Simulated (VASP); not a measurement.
Runs of VASP 6.6.1 on MnCrAs. Symmetry: P4/nmm, No. 129, tetragonal system. The conventional cell has a = 3.578 Å, b = 3.578 Å, c = 6.126 Å, α = 90.00°, β = 90.00°, γ = 90.00°. Around As (site symmetry 4mm) lie 5 Cr at 2.41 to 2.56 Å and 4 Mn at 2.44 Å. Mn (site symmetry -4m2) is surrounded by 4 As at 2.44 Å and 4 Mn at 2.53 Å and 4 Cr at 2.72 Å. Cr (site symmetry 4mm) is surrounded by 5 As at 2.41 to 2.56 Å and 4 Mn at 2.72 Å. The cell comes from a database or a generator and needn't be the stable form of this composition.

```csv
task,level,cell,k mesh,cutoff (eV),smearing,gap on the mesh (eV),pressure (GPa),moment (μB),relaxed volume (Å³/atom),largest force (eV/Å)
single point,PBE,as given,8 × 8 × 5,520,gaussian 0.013 eV,none,0.4,5.56,-,0.20
single point,PBE,as given,8 × 8 × 5,520,gaussian 0.011 eV,none,0.4,5.56,-,0.20
band structure,PBE,as given,8 × 8 × 5,520,fermi-dirac 0.05 eV,-,1.0,5.84,-,0.24
relaxation of cell and atoms,BEEF-vdW,relaxed,6 × 6 × 4,600,fermi-dirac 0.05 eV,none,0.1,9.15,13.75,-
relaxation of cell and atoms,vdW-DF,relaxed,6 × 6 × 4,600,fermi-dirac 0.05 eV,none,0.1,(b),(a),0.01
```

Alike in all rows: potentials or basis VASP PAW PBE potentials, release 64 (As, Mn_pv, Cr_pv); spin collinear, ferromagnetic start.

Problem. Fill in the values left out.

Solution. (a) 14.43; (b) 9.72.

Caveats: only a ferromagnetic start was run, and an antiferromagnetic order may lie lower in energy; the PAW data sets were made with another functional, which shifts forces and pressure a little (some runs).

A k mesh can miss the band edges, and the runs leave out spin-orbit coupling on As.

A gap of «none» marks a metal or a gap under the smearing width.

Wall-clock times with 6 atoms in the input: PBE single point (2 runs), 4.5 to 6.8 min each; PBE band structure, 19 min; BEEF-vdW cell relaxation, 29 min; vdW-DF cell relaxation, 37 min. They ran on one MPI rank of AMD EPYC 9R14 (Zen 4) or Intel Xeon Platinum 8259CL (Skylake/Cascade Lake). Launch command: `mpirun -np 1 vasp_std > vasp.out`. This isn't a like-for-like benchmark. The hosts were shared with other jobs, which can slow a run.
